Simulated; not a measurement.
**ZnCu₂SnS₄, one structure, two calculations**

Cell: a refined structure from the COD whose atoms were relaxed with PBE, the cell held.

Space group I-4 (No. 82); a = 5.4342, c = 10.8496 Å.

```csv
site,Wyckoff,site symmetry,x,y,z
Zn,2d,-4..,0.5000,0.0000,0.2500
Cu2,2a,-4..,0.0000,0.0000,0.0000
Cu3,2c,-4..,0.0000,0.5000,0.2500
Sn,2b,-4..,0.0000,0.0000,0.5000
S,8g,1,0.7664,0.2409,0.1297
```

One atom of each set is listed; the run and its k-mesh use a cell of 8 atoms with edges of 6.65, 6.65, 6.65 Å.

First run. Computed with an electronic-structure code: DFT, PBE, plane waves and PAW, scalar-relativistic, 420 eV cutoff, Γ-centred 7×7×7 k-points, Fermi–Dirac smearing 0.02 eV.

```tsv
site	V_zz (10²¹ V/m²)	η
Zn	-0.041	0.00
Cu2	1.41	0.00
Cu3	-0.59	0.00
Sn	-0.55	0.00
S	10.50	0.31
```

Second run. The same atoms and settings, except that the functional is r2SCAN and the cutoff is 500 eV.

Task: Given the first result, estimate the second.

Result: 

| site | V_zz | η | change of V_zz |
| --- | --- | --- | --- |
| Zn | -0.031 | 0.00 | +0.01 |
| Cu2 | 1.37 | 0.00 | -0.04 |
| Cu3 | -0.55 | 0.00 | +0.04 |
| Sn | -0.58 | 0.00 | -0.03 |
| S | 10.82 | 0.31 | +0.32 |

The largest change of V_zz is on S, from 10.50 to 10.82. In per cent, |V_zz| changes by +3 on S (all sites that start above 2). Isomer shifts (Sn against SnO₂, from the density at the nucleus and a line fitted to measured compounds for each functional; the lines scatter by about 0.1 mm/s, so smaller changes between functionals mean little): Sn 1.70 → 1.67 mm/s. The first run finds no gap above 0.1 eV, the second does.

Without spin–orbit coupling (the program notes it for Sn) the gradients can shift by some per cent, and by up to a factor of two, as the program warns.
For the first run: With no gap above 0.1 eV, as in a metal, the gradients can converge slowly in k. Semilocal functionals make gaps too small and can close them, so the real compound need not be a metal.
For the second run: With these PAW files V_zz is typically within 2 to 3 % of all-electron values, but misses above 10 % occur on Sn. With a gap of 0.4 eV on this mesh, small gradients can still move by 0.1 × 10²¹ V/m² or more as the k-mesh gets denser.

Of two timed runs behind this (inputs of 8 atoms), the shorter took 2.6 min of wall time and the longer 4 min, on one thread of Arm Neoverse V1. Launch command: `dft run input.yaml --threads 1 --pin off --max-ram 3072MiB --backend cpu --events-out ev --progress --plain --runs-dir out`. The hosts were shared, so the times are rough. The program was a development build.
